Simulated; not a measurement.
Crystal: NiPt.

```
Pt Ni
1.0
     2.70994    0.00000    0.00000
     0.00000    2.70994    0.00000
     0.00000    0.00000    3.57832
Pt Ni
1 1
Direct
  0.00000 0.00000 0.00000
  0.50000 0.50000 0.50000
```

The cell comes from a database or a generator and needn't be the stable form of this composition.

| Item | Value |
| --- | --- |
| Program | unnamed code |
| Task | relaxation of cell and atoms |
| Functional | BLYP |
| Potentials or basis | all-electron LAPW, scalar-relativistic |
| Basis error allowed | 0.001 eV/atom |
| k mesh | 7 × 7 × 6 |
| Occupations | fermi-dirac, width 0.05 eV |
| Spin | collinear spin, ferromagnetic start |
| Starting moments | [0.0, 1.0] μB |

At the start: volume 13.14 Å³/atom.

Task: Where does the relaxation end?

Result: Over 6 steps the energy falls by 52.5 meV/atom and the volume is 14.19 Å³/atom (+8.0 %); space group P4/mmm (No. 123, to 0.05 Å); moment 0.99 μB per cell.

The path:
```csv
step,energy change (eV),largest force (eV/Å),volume (Å³)
1,0.0000,0.0000,26.28
2,-0.1002,0.0000,28.79
3,-0.1043,0.0000,28.45
4,-0.1050,0.0000,28.35
5,-0.1050,0.0000,28.39
6,-0.1050,0.0000,28.39
```

Final structure:
```yaml
crystal:
  lattice:
    - [2.75817, 0.00000, 0.00000]
    - [0.00000, 2.75817, 0.00000]
    - [0.00000, 0.00000, 3.73145]
  atoms:
    - { symbol: Pt, position: [0.00000, 0.00000, 0.00000] }
    - { symbol: Ni, position: [0.50000, 0.50000, 0.50000] }
```

Caveat: the k mesh is thin for a metal, which can move the energy by tens of meV per atom.

The BLYP cell relaxation behind this (2 atoms in its input) took 85 s on 2 threads of Arm Neoverse V2, with a peak memory of 0.52 GiB. Launch command: `dft run input.yaml --threads 2 --pin off --max-ram 6144MiB --backend cpu --events-out ev --progress --plain --runs-dir out`. The host was shared, and the program was a development build.
